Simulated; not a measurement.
TaCo3: equation of state with LDA

The system is TaCo3.

```
CELL_PARAMETERS angstrom
3.67000 0.00000 0.00000
0.00000 3.67000 0.00000
0.00000 0.00000 3.67000
ATOMIC_POSITIONS crystal
Ta 0.00000 0.00000 0.00000
Co 0.50000 0.50000 0.00000
Co 0.50000 0.00000 0.50000
Co 0.00000 0.50000 0.50000
```

* Program: an electronic-structure code
* Task: equation of state
* Functional: LDA
* Potentials or basis: built-in PAW
* Cutoff: 420 eV
* Density cutoff: 1680 eV
* k mesh: 7 × 7 × 7
* Occupations: fermi-dirac, width 0.05 eV
* Spin: collinear spin, ferromagnetic start
* Starting moments: [0.0, 2.0, 2.0, 2.0] μB

```
Equilibrium volume : 11.25 Å³/atom (rough: see the caveat)
Bulk modulus       : 299 GPa (rough)
```

Energy against volume, from the lowest point:
| volume (Å³/atom) | energy (meV/atom) |
| --- | --- |
| 11.616 | 0.00 |
| 11.863 | 17.77 |
| 12.111 | 42.92 |
| 12.358 | 74.66 |
| 12.605 | 112.13 |
| 12.852 | 154.72 |
| 13.099 | 201.72 |

All runs of the series together: 95 s on 2 threads of AMD EPYC 7R13 Processor (Zen 3) (shared host).

Caveat: the minimum lies near or beyond the end of the volumes run. The run has no spin-orbit coupling, so splittings on Ta are missing.
